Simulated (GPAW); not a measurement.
# ZnNi: single point with LDA

The system is ZnNi.

```
Zn Ni
1.0
     2.75418    0.00000    0.00000
     0.00000    2.75418    0.00000
     0.00000    0.00000    3.21400
Zn Ni
1 1
Direct
  0.50000 0.50000 0.50000
  0.00000 0.00000 0.00000
```

```
Program             : GPAW 26.7.0
Task                : single point
Functional          : LDA
Potentials or basis : the program's PAW data sets (release 1.2.1) made for this functional
Cutoff              : 600 eV
Basis               : pw
k mesh              : 10 × 10 × 8
Occupations         : gaussian, width 0.02 eV
Spin                : collinear spin, ferromagnetic start
Starting moments    : [0.0, 1.0] μB
```

```
Pressure               : -14.8 GPa
Band gap on the k mesh : none (metal or under the smearing width)
Net moment             : 0.00 μB per cell
```

Stress tensor (GPa, compression positive):
```
-15.50   0.00   0.00
  0.00 -15.50   0.00
  0.00   0.00 -13.52
```

Levels at points of the mesh, in eV from the Fermi level:
Spin up:
```csv
k point,band 12,band 13,band 14,band 15,band 16,band 17
"(0.00, 0.00, 0.00)",-0.94,-0.94,-0.73,3.70,8.97,8.97
"(0.00, 0.00, 0.50)",-1.43,-1.43,-0.88,-0.78,13.55,13.55
"(0.50, 0.00, 0.00)",-2.18,-1.46,-1.01,0.24,10.64,10.87
"(0.50, 0.00, 0.50)",-1.45,-1.14,-1.00,-0.74,2.98,3.31
"(0.50, 0.50, 0.00)",-1.35,-0.62,-0.62,-0.39,4.31,4.81
"(0.50, 0.50, 0.50)",-0.78,-0.38,4.65,5.22,5.22,5.50
```
Spin down:
```csv
k point,band 11,band 12,band 13,band 14,band 15,band 16,band 17,band 18
"(0.00, 0.00, 0.00)",-2.16,-0.94,-0.94,-0.73,3.70,8.97,8.97,9.72
"(0.00, 0.00, 0.50)",-2.48,-1.43,-1.43,-0.88,-0.78,13.55,13.55,14.67
"(0.50, 0.00, 0.00)",-2.24,-2.18,-1.46,-1.01,0.24,10.64,10.87,11.91
"(0.50, 0.00, 0.50)",-1.87,-1.45,-1.14,-1.00,-0.74,2.98,3.31,16.26
"(0.50, 0.50, 0.00)",-1.35,-1.35,-0.62,-0.62,-0.39,4.31,4.81,12.44
"(0.50, 0.50, 0.50)",-3.09,-0.78,-0.38,4.65,5.22,5.22,5.50,5.50
```

Wall time 64 s on 1 thread of Arm Neoverse V2, with other jobs on the host, peak memory 0.22 GiB.

Caveat: the stock nickel data set gives pressures a few GPa off other programs.
